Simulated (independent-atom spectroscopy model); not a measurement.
# Electron backscattering and penetration of TiCdO₃

Material: TiCdO₃, density 5.837 g/cm³ (from a cell in the Crystallography Open Database). Simulated by single-scattering Monte Carlo in a thick homogeneous target (6000 tracks per energy, so values carry statistical noise): Dirac partial-wave elastic cross sections of free atoms and continuous slowing down by the Joy-Luo formula, without straggling or secondary electrons. Tracks are followed down to 3 % of the beam energy or 100 eV, whichever is larger.

Beam tilt 60° from the normal.

```
beam (keV)  backscatter coefficient  mean exit energy / beam energy  depth holding 99 % of tracks (nm)  median deposition depth (nm)  radius holding 90 % of exits (nm)
         7                     0.49                            0.76                                250                            63                                170
        10                     0.50                            0.76                                440                           110                                290
        15                     0.50                            0.78                                870                           230                                550
```

Run: 0.53 s of CPU time on 1 thread of Intel(R) Xeon(R) Processor @ 2.60GHz (shared host), peak memory 0.87 GiB.
